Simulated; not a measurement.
AlHO₂ — electric field gradients

The cell is an entry of the Crystallography Open Database (COD) whose atoms were relaxed with PBE, the cell held.

```cif
data_AlHO2
_symmetry_space_group_name_H-M 'Pnma'
_symmetry_Int_Tables_number 62
_cell_length_a 9.3400
_cell_length_b 2.8200
_cell_length_c 4.3350
_cell_angle_alpha 90.000
_cell_angle_beta 90.000
_cell_angle_gamma 90.000
loop_
_atom_site_label
_atom_site_type_symbol
_atom_site_symmetry_multiplicity
_atom_site_Wyckoff_symbol
_atom_site_fract_x
_atom_site_fract_y
_atom_site_fract_z
Al Al 4 c 0.8582 0.2500 0.0489
H H 4 c 0.0943 0.2500 0.4205
O9 O 4 c 0.1960 0.2500 0.6994
O13 O 4 c 0.0550 0.2500 0.2004
```

One atom of each set is listed.

Level of theory: DFT, PBE, plane waves and PAW, scalar-relativistic, 420 eV cutoff, Γ-centred 3×8×5 k-points, Fermi–Dirac smearing 0.02 eV.

V_zz is the principal component of the electric field gradient with the largest magnitude, η = (V_xx − V_yy)/V_zz and C_Q = eQV_zz/h.

Al-27: I = 5/2, Q = 146.6 mb; 2H: I = 1, Q = 2.858 mb; ¹⁷O: I = 5/2, Q = -25.58 mb. Nuclear quadrupole moments: year-2017 set (Pyykkö).

**Question.** Which values are expected at the nuclei?

**Answer.** 

```csv
site,atoms,first shell,V_zz (10²¹ V/m²),η,C_Q (MHz)
Al,4,6 O at 1.85–1.95 Å,0.65,0.71,2.29
H,4,1 O at 1.02 Å; also 1 O at 1.54 Å,2.14,0.02,0.148
O9,4,3 Al at 1.85–1.86 Å; also 3 H at 1.54–2.60 Å,-2.48,0.62,1.53
O13,4,"1 H at 1.02 Å, 3 Al at 1.95 Å; also 1 Al at 3.03 Å",7.37,0.11,-4.56
```

At H V_zz points along its bond to O (within 4°). At O9 V_zz stands upright on the plane through its three neighbours (within 5°). At O13 V_zz points along its shortest bond, to H (within 3°).

At this cell the PBE pressure is 10 GPa, so with PBE the cell would grow if it were relaxed. The entry's cell may itself be off. The entry's hydrogen positions were far off; the other atoms hardly move on relaxation.

Run time: the run behind this (16 atoms in its input) took 29 s of wall time on one thread of Intel Xeon 6975P-C (Granite Rapids). Command: `dft run input.yaml --threads 1 --pin off --max-ram 2560MiB --backend cpu --events-out ev --progress --plain --runs-dir out`. The host was shared, and the program was a development build.
